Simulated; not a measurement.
# All-electron card of EuMg2Sb2

```
Eu Mg Sb
1.0
     4.69500    0.00000    0.00000
    -2.34750    4.06599    0.00000
     0.00000    0.00000    7.72400
Eu Mg Sb
1 2 2
Direct
  0.00000 0.00000 0.00000
  0.33333 0.66667 0.63080
  0.66667 0.33333 0.36920
  0.66667 0.33333 0.74710
  0.33333 0.66667 0.25290
```

Atom numbers follow the list: Eu1, Mg2, Mg3, Sb4, Sb5.

The cell is COD entry 7222675, as deposited and not checked against the literature; nothing was relaxed.

Semilocal functionals without a Hubbard term describe localised f shells poorly; where the shell is localised, the real material differs.

The magnetic state is the one reached from the start moments; no search over orders was made, so it needn't be the ground state.

No spin–orbit coupling, which matters for the heavy atoms here.

Methods: DFT, PBE, all-electron LAPW, scalar-relativistic; DFT, PBE, PAW with the program's default frozen-core files, scalar-relativistic.

For LAPW: a Γ-centred 7×7×4 k mesh, Fermi–Dirac smearing of 0.05 eV, basis error target 0.5 meV/atom, spin-polarised from start moments Eu1 7 μB. PAW takes a cutoff of 420 eV at this cell. The runs share mesh, smearing and spin set-up. Values come from LAPW unless marked.

```
Band gap                                                                                                               : none at this level of theory (metallic, semimetallic, or a small gap that the functional closes)
Löwdin charges (with 0.38 e of the cell spilling out of the atomic basis, so their sizes and signs hang on that basis) : Eu1 0.06, Mg2 1.32, Sb4 -1.16 e
Bader charges (from the PAW run)                                                                                       : Eu1 +1.30, Mg2 +1.48, Sb4 -2.12 e
Largest force                                                                                                          : 0.127 eV/Å on Sb4
Density of states at the Fermi level (0.2 eV bin)                                                                      : 0.17 states/eV per cell
Moments in the spheres                                                                                                 : Eu1 6.95, Mg2 0.00, Sb4 -0.03 μB
Pressure at this cell                                                                                                  : 0.41 GPa
Volume per atom                                                                                                        : 199.0 bohr³
```

(1) Moment of the cell: what does the calculation give?

(2) Stress xx, yy, zz (compression positive): what does the calculation give?

## Answers

(1) 7.00 μB.

(2) 0.60, 0.60, 0.02 GPa.

Cost: of two timed runs behind this (inputs of 5 atoms), the shorter needed 44 s of wall time and the longer 98 s, on 2 threads (processor not recorded). The program was a development build.
